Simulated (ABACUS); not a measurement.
## AlRh: single point with PBE

The system is AlRh.

```
Rh Al
1.0
     2.97732    0.00000    0.00000
     0.00000    2.97732    0.00000
     0.00000    0.00000    2.97732
Rh Al
1 1
Direct
  0.50000 0.50000 0.50000
  0.00000 0.00000 0.00000
```

The cell comes from a database or a generator and needn't be the stable form of this composition.

```yaml
Program: ABACUS 3.10.1
Task: single point
Functional: PBE
Potentials_or_basis: PseudoDojo NC SR 0.4.1 PBE standard
Cutoff: 1361 eV
Density_cutoff: 5442 eV
Basis: DZP LCAO (the cutoffs set its grid)
k_mesh: 6 × 6 × 6
Occupations: fermi-dirac, width 0.05 eV
Spin: no spin polarisation
Radial_cutoff_of_the_potentials_pseudo_rcut: 7 bohr
Orbital_files: Rh Rh_confined-atom_7au_3s2p2d1f.orb, Al Al_confined-atom_8au_2s2p1d.orb
SCF_threshold_on_the_density: 1e-07
Max_SCF_steps: 100
Eigensolver: genelpa
Mixing: broyden
Mixing_share: 0.7
Symmetry_key: 1
```

The pressure is 6.1 GPa. The band gap on the k mesh is none (metal or under the smearing width). The mulliken charges are Rh -0.32; Al +0.32 e.

Levels at points of the mesh, in eV from the Fermi level:
```tsv
k point	band 8	band 9	band 10	band 11	band 12	band 13
(0.00, 0.00, 0.00)	-1.76	-1.76	-1.76	5.00	5.00	5.00
(0.50, 0.00, 0.00)	-3.26	-3.26	-1.52	0.25	6.66	9.96
(0.50, 0.50, 0.00)	-2.91	-2.62	-2.62	-0.57	3.55	4.31
(0.50, 0.50, 0.50)	-0.50	-0.50	1.67	2.82	2.82	2.82
```

Wall time 3.1 s on 4 MPI ranks on Intel(R) Xeon(R) 6975P-C (Granite Rapids) (shared host), peak memory 0.48 GiB a rank.

Caveat: the atomic orbitals were generated for these runs and aren't a published set; Mulliken charges move with the basis; the basis of atomic orbitals isn't converged, which shifts pressures, moduli and gaps.
